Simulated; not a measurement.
## VN2: one atom moved along a line

These are results of DFT PBEsol, scalar-relativistic, plane waves, PAW, not measurements. The runs took a 420 eV cutoff, a Γ-centred 16×16×16 mesh and Gaussian smearing (0.15 eV). No spin polarisation. Energies are free energies at this smearing, counted from the undisturbed cell; pressure is positive in compression.

The undisturbed cell (relaxed at this level; with this scan's settings it stands at 0.1 GPa):

```
V N
1.0
    -2.13032    2.13032    2.45528
     2.13032   -2.13032    2.45528
     2.13032    2.13032   -2.45528
V N
2 4
Direct
  0.25000 0.25000 0.00000
  0.75000 0.75000 0.00000
  0.11426 0.61426 0.72852
  0.61426 0.88574 0.50000
  0.88574 0.38574 0.27148
  0.38574 0.11426 0.50000
```

Atom 3 (N) is moved by x along the Cartesian unit vector (-0.707, -0.707, 0.000); the cell and all other atoms stay fixed. The cell is metallic on the mesh throughout.

```
  x (Å)  ΔE (meV/cell) force along x on the moved atoms (eV/Å) pressure (GPa)
-0.1000          152.3                                     2.86            -1.1
-0.0800          100.0                                     2.37            -1.1
-0.0600           57.7                                     1.85            -1.0
-0.0400           26.3                                     1.28            -0.8
-0.0200            6.7                                     0.67            -0.4
 0.0000            0.0                                     0.00             0.1
 0.0400           29.7                                    -1.53             1.5
 0.0600           68.9                                    -2.41             2.5
 0.0800          126.5                                    -3.37             3.6
 0.1000          204.4                                    -4.43             4.9
```

Timing: 10 of the runs behind this (PBEsol single point; inputs of 6 atoms) took 13 to 44 s of wall time each (median 32 s), on one thread of Intel Xeon 6975P-C (Granite Rapids). Launch command: `dft run input.yaml --threads 1 --pin off --max-ram 2560MiB --backend cpu --events-out ev --progress --plain --runs-dir out`. The hosts were shared, and the program was a development build.
